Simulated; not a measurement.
## Bands of LuPd3

```yaml
crystal:
  lattice:
    - [4.02900, 0.00000, 0.00000]
    - [0.00000, 4.02900, 0.00000]
    - [0.00000, 0.00000, 4.02900]
  atoms:
    - { symbol: Lu, position: [0.00000, 0.00000, 0.00000] }
    - { symbol: Pd, position: [0.00000, 0.50000, 0.50000] }
    - { symbol: Pd, position: [0.50000, 0.00000, 0.50000] }
    - { symbol: Pd, position: [0.50000, 0.50000, 0.00000] }
```

Atom numbers follow the list: Lu1, Pd2, Pd3, Pd4.

The cell comes from COD entry 1523562, which wasn't checked; take it as a given geometry.

Spin polarisation is left out, and whether a magnetic state lies lower isn't shown here.

No spin–orbit coupling, which matters for the heavy atoms here.

The calculation used DFT, LDA, all-electron LAPW, scalar-relativistic.

Settings: a Γ-centred 10×10×10 k mesh, Fermi–Dirac smearing of 0.05 eV, basis error target 1 meV/atom, no spin polarisation.

Points in fractions of the reciprocal vectors of this cell: Γ (0, 0, 0), X (0, 0.5, 0), M (0.5, 0.5, 0), R (0.5, 0.5, 0.5). The path runs Γ–X–M–Γ–R–X–R–M. Energies are in eV from the Fermi level; (×n) counts levels within 4 meV of each other, which need not be degenerate by symmetry.

Task: Metal or insulator at this level of theory?

Result: No gap opens: metallic or semimetallic.

Task: Tabulate bands 59 to 65, counted from the lowest band of the run, along the path.

Result: 
```json
{"k (1/Å)": "0.00", "point": "Γ", "band 59": "-0.37", "band 60": "0.07", "band 61": "0.07", "band 62": "0.07", "band 63": "3.55", "band 64": "3.55", "band 65": "3.55"}
{"k (1/Å)": "0.11", "point": "", "band 59": "-0.41", "band 60": "-0.05", "band 61": "-0.05", "band 62": "0.07", "band 63": "3.00", "band 64": "3.56", "band 65": "3.56"}
{"k (1/Å)": "0.22", "point": "", "band 59": "-0.51", "band 60": "-0.36", "band 61": "-0.36", "band 62": "0.07", "band 63": "2.11", "band 64": "3.52", "band 65": "3.52"}
{"k (1/Å)": "0.33", "point": "", "band 59": "-0.77", "band 60": "-0.77", "band 61": "-0.66", "band 62": "0.07", "band 63": "1.14", "band 64": "3.37", "band 65": "3.37"}
{"k (1/Å)": "0.45", "point": "", "band 59": "-1.20", "band 60": "-0.97", "band 61": "-0.79", "band 62": "0.07", "band 63": "0.20", "band 64": "3.11", "band 65": "3.11"}
{"k (1/Å)": "0.56", "point": "", "band 59": "-1.51", "band 60": "-1.19", "band 61": "-0.80", "band 62": "-0.64", "band 63": "0.07", "band 64": "2.84", "band 65": "2.84"}
{"k (1/Å)": "0.67", "point": "", "band 59": "-1.58", "band 60": "-1.40", "band 61": "-1.26", "band 62": "-0.78", "band 63": "0.07", "band 64": "2.65", "band 65": "2.65"}
{"k (1/Å)": "0.78", "point": "X", "band 59": "-1.57", "band 60": "-1.52", "band 61": "-1.48", "band 62": "-0.78", "band 63": "0.07", "band 64": "2.57", "band 65": "2.57"}
{"k (1/Å)": "0.89", "point": "", "band 59": "-1.57", "band 60": "-1.47", "band 61": "-1.29", "band 62": "-0.82", "band 63": "-0.01", "band 64": "2.55", "band 65": "2.64"}
{"k (1/Å)": "1.00", "point": "", "band 59": "-1.56", "band 60": "-1.45", "band 61": "-1.04", "band 62": "-0.94", "band 63": "-0.22", "band 64": "2.48", "band 65": "2.80"}
{"k (1/Å)": "1.11", "point": "", "band 59": "-1.54", "band 60": "-1.43", "band 61": "-1.13", "band 62": "-0.84", "band 63": "-0.51", "band 64": "2.37", "band 65": "2.88"}
{"k (1/Å)": "1.23", "point": "", "band 59": "-1.51", "band 60": "-1.49", "band 61": "-1.36", "band 62": "-0.80", "band 63": "-0.71", "band 64": "2.25", "band 65": "2.61"}
{"k (1/Å)": "1.34", "point": "", "band 59": "-1.67", "band 60": "-1.57", "band 61": "-1.47", "band 62": "-1.06", "band 63": "-0.70", "band 64": "2.17", "band 65": "2.34"}
{"k (1/Å)": "1.45", "point": "", "band 59": "-1.91", "band 60": "-1.72", "band 61": "-1.43", "band 62": "-1.24", "band 63": "-0.81", "band 64": "2.12", "band 65": "2.16"}
{"k (1/Å)": "1.56", "point": "M", "band 59": "-1.79", "band 60": "-1.79", "band 61": "-1.42", "band 62": "-1.30", "band 63": "-0.90", "band 64": "2.10", "band 65": "2.10"}
{"k (1/Å)": "1.72", "point": "", "band 59": "-1.85", "band 60": "-1.75", "band 61": "-1.46", "band 62": "-1.17", "band 63": "-0.71", "band 64": "2.09", "band 65": "2.25"}
{"k (1/Å)": "1.87", "point": "", "band 59": "-1.65", "band 60": "-1.60", "band 61": "-1.51", "band 62": "-0.88", "band 63": "-0.36", "band 64": "2.08", "band 65": "2.59"}
{"k (1/Å)": "2.03", "point": "", "band 59": "-1.48", "band 60": "-1.32", "band 61": "-1.15", "band 62": "-0.57", "band 63": "0.10", "band 64": "2.13", "band 65": "2.98"}
{"k (1/Å)": "2.19", "point": "", "band 59": "-1.15", "band 60": "-1.06", "band 61": "-0.82", "band 62": "-0.31", "band 63": "0.87", "band 64": "2.29", "band 65": "3.44"}
{"k (1/Å)": "2.35", "point": "", "band 59": "-0.87", "band 60": "-0.58", "band 61": "-0.53", "band 62": "-0.10", "band 63": "1.92", "band 64": "2.59", "band 65": "3.59"}
{"k (1/Å)": "2.50", "point": "", "band 59": "-0.45", "band 60": "-0.16", "band 61": "-0.12", "band 62": "0.02", "band 63": "2.97", "band 64": "3.08", "band 65": "3.58"}
{"k (1/Å)": "2.66", "point": "Γ", "band 59": "-0.37", "band 60": "0.07", "band 61": "0.07", "band 62": "0.07", "band 63": "3.55", "band 64": "3.55", "band 65": "3.55"}
{"k (1/Å)": "2.86", "point": "", "band 59": "-0.49", "band 60": "-0.24", "band 61": "-0.24", "band 62": "0.00", "band 63": "2.93", "band 64": "3.11", "band 65": "3.11"}
{"k (1/Å)": "3.05", "point": "", "band 59": "-0.99", "band 60": "-0.99", "band 61": "-0.87", "band 62": "-0.09", "band 63": "1.79", "band 64": "2.71", "band 65": "2.71"}
{"k (1/Å)": "3.24", "point": "", "band 59": "-1.42", "band 60": "-1.23", "band 61": "-1.23", "band 62": "-0.15", "band 63": "0.81", "band 64": "2.48", "band 65": "2.48"}
{"k (1/Å)": "3.43", "point": "", "band 59": "-1.97", "band 60": "-1.39", "band 61": "-1.39", "band 62": "-0.20", "band 63": "0.38", "band 64": "2.29", "band 65": "2.29"}
{"k (1/Å)": "3.63", "point": "", "band 59": "-1.32", "band 60": "-1.32", "band 61": "-1.23", "band 62": "-0.23", "band 63": "0.62", "band 64": "2.08", "band 65": "2.08"}
{"k (1/Å)": "3.82", "point": "", "band 59": "-0.65", "band 60": "-0.65", "band 61": "-0.26", "band 62": "0.08", "band 63": "1.20", "band 64": "1.80", "band 65": "1.80"}
{"k (1/Å)": "4.01", "point": "R", "band 59": "-0.26", "band 60": "-0.26", "band 61": "-0.26", "band 62": "0.85", "band 63": "1.61", "band 64": "1.61", "band 65": "1.61"}
{"k (1/Å)": "4.17", "point": "", "band 59": "-0.55", "band 60": "-0.50", "band 61": "-0.28", "band 62": "0.33", "band 63": "1.22", "band 64": "1.76", "band 65": "1.79"}
{"k (1/Å)": "4.33", "point": "", "band 59": "-1.25", "band 60": "-1.00", "band 61": "-0.47", "band 62": "-0.32", "band 63": "0.42", "band 64": "2.06", "band 65": "2.19"}
{"k (1/Å)": "4.49", "point": "", "band 59": "-1.74", "band 60": "-1.47", "band 61": "-1.06", "band 62": "-0.37", "band 63": "-0.28", "band 64": "2.38", "band 65": "2.50"}
{"k (1/Å)": "4.64", "point": "", "band 59": "-1.64", "band 60": "-1.47", "band 61": "-1.47", "band 62": "-0.61", "band 63": "-0.40", "band 64": "2.64", "band 65": "2.69"}
{"k (1/Å)": "4.80", "point": "", "band 59": "-1.62", "band 60": "-1.55", "band 61": "-1.13", "band 62": "-0.85", "band 63": "-0.32", "band 64": "2.65", "band 65": "2.72"}
{"k (1/Å)": "4.96", "point": "", "band 59": "-1.59", "band 60": "-1.48", "band 61": "-1.18", "band 62": "-0.86", "band 63": "-0.08", "band 64": "2.60", "band 65": "2.62"}
{"k (1/Å)": "5.12", "point": "X", "band 59": "-1.57", "band 60": "-1.52", "band 61": "-1.48", "band 62": "-0.78", "band 63": "0.07", "band 64": "2.57", "band 65": "2.57"}
{"k (1/Å)": "6.22", "point": "R", "band 59": "-0.26", "band 60": "-0.26", "band 61": "-0.26", "band 62": "0.85", "band 63": "1.61", "band 64": "1.61", "band 65": "1.61"}
{"k (1/Å)": "6.33", "point": "", "band 59": "-0.39", "band 60": "-0.39", "band 61": "-0.30", "band 62": "0.57", "band 63": "1.41", "band 64": "1.68", "band 65": "1.68"}
{"k (1/Å)": "6.44", "point": "", "band 59": "-0.70", "band 60": "-0.70", "band 61": "-0.40", "band 62": "-0.01", "band 63": "0.94", "band 64": "1.82", "band 65": "1.82"}
{"k (1/Å)": "6.55", "point": "", "band 59": "-1.09", "band 60": "-1.09", "band 61": "-0.64", "band 62": "-0.57", "band 63": "0.37", "band 64": "1.94", "band 65": "1.94"}
{"k (1/Å)": "6.66", "point": "", "band 59": "-1.50", "band 60": "-1.50", "band 61": "-1.25", "band 62": "-0.77", "band 63": "-0.16", "band 64": "2.02", "band 65": "2.02"}
{"k (1/Å)": "6.78", "point": "", "band 59": "-1.77", "band 60": "-1.77", "band 61": "-1.52", "band 62": "-1.00", "band 63": "-0.57", "band 64": "2.07", "band 65": "2.07"}
{"k (1/Å)": "6.89", "point": "", "band 59": "-1.80", "band 60": "-1.80", "band 61": "-1.44", "band 62": "-1.20", "band 63": "-0.82", "band 64": "2.09", "band 65": "2.09"}
{"k (1/Å)": "7.00", "point": "M", "band 59": "-1.79", "band 60": "-1.79", "band 61": "-1.42", "band 62": "-1.30", "band 63": "-0.90", "band 64": "2.10", "band 65": "2.10"}
```

Cost: the run behind this (4 atoms in its input) took 3.1 min of wall time on one thread of Arm Neoverse V1, with a peak memory of 0.82 GiB. Command: `dft run input.yaml --threads 1 --pin off --max-ram 4096MiB --backend cpu --events-out ev --progress --plain --runs-dir out`. The host was shared with other jobs. The program was a development build.
